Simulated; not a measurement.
SrMn2As2: single point with PBE

Crystal: SrMn2As2.

```
Sr As Mn
1.0
     4.07631    0.00000    0.00000
    -2.03815    3.53019    0.00000
     0.00000    0.00000    7.35147
Sr As Mn
1 2 2
Direct
  0.00000 0.00000 0.00000
  0.33333 0.66667 0.28204
  0.66667 0.33333 0.71796
  0.33333 0.66667 0.61232
  0.66667 0.33333 0.38768
```

The cell is a database's computed one.

- Program: an electronic-structure code
- Task: single point
- Functional: PBE
- Potentials or basis: built-in PAW
- Cutoff: 420 eV (not typed: the program's choice for these potentials)
- k mesh: 6 × 6 × 3
- Occupations: fermi-dirac, width 0.05 eV
- Spin: non-collinear spin, random start
- Starting moments: [[0.0, -0.0, 0.0], [-0.0, 0.0, 0.0], [0.0, 0.0, 0.0], [-1.897, 0.915, -0.872], [1.837, 0.198, -1.157]] μB

| Property | Result |
| --- | --- |
| Pressure | 3.3 GPa |
| Largest force | 0.274 eV/Å |
| Band gap on the k mesh | none (metal or under the smearing width) |
| Net moment | 0.00 μB per cell |
| Absolute moment | 7.69 μB per cell |

Forces in eV/Å, atoms in the order of the input:
```
Sr   0.000  0.000  0.000
As   0.000  0.000 -0.226
As   0.000  0.000  0.226
Mn   0.000  0.000 -0.274
Mn   0.000  0.000  0.274
```

Stress tensor (GPa, compression positive):
```
4.77 0.00 0.00
0.00 4.77 0.00
0.00 0.00 0.45
```

Levels at points of the mesh, in eV from the Fermi level:
| k point | band 67 | band 68 | band 69 | band 70 | band 71 | band 72 | band 73 | band 74 |
| --- | --- | --- | --- | --- | --- | --- | --- | --- |
| (0.00, 0.00, 0.00) | 0.29 | 0.29 | 0.29 | 0.29 | 1.14 | 1.14 | 1.14 | 1.14 |
| (0.00, -0.50, 0.00) | -1.41 | -1.41 | -1.18 | -1.18 | -0.10 | -0.10 | 0.81 | 0.81 |

Moments on the atoms (μB; x, y, z):
```
Sr   0.00  0.00  0.00
As   0.03 -0.01  0.00
As  -0.03  0.01  0.00
Mn  -3.16  0.59  0.27
Mn   3.16 -0.59 -0.27
```

Wall time 38 s on 2 threads of Arm Neoverse V2, with other jobs on the host, peak memory 0.7 GiB.

Caveat: the starting moments weren't kept.
